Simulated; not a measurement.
**Two structures of ZnO under several functionals**

Plane-wave DFT with scalar-relativistic PAW potentials (420 eV, r2SCAN 500 eV). Each structure was relaxed within its symmetry at each level.
A. P6_3mc, 4 atoms in the computed cell, a = 3.255 Å, c = 5.256 Å; sites (symmetry × multiplicity) Zn 3m. × 2, O 3m. × 2
B. Fm-3m, 2 atoms in the computed cell, a = 4.294 Å; sites (symmetry × multiplicity) Zn m-3m × 4, O m-3m × 4
(cells at PBE+D3(BJ))

Q: Does the choice of functional change which is lower?

A:
```tsv
level	E(B) − E(A) (meV/atom)	V(A) (Å³/atom)	V(B) (Å³/atom)
PBE+D3(BJ)	106	12.06	9.89
PBE	153	12.32	10.14
PBEsol	112	11.78	9.70
r2SCAN	103	11.81	9.71
```

No: at every level A is lower; the difference varies by 50 meV/atom between levels. Functionals that bind more strongly (LDA, PBEsol, a dispersion term) tend to favour the denser structure.

Run times: 8 timed runs behind this (inputs of 2 to 4 atoms) took 4.5 to 45 s of wall time each (median 8 s), on 1 to 8 threads of various AMD EPYC, Arm Neoverse and Intel Xeon processors (where recorded). Some hosts were shared, and the program was a development build.
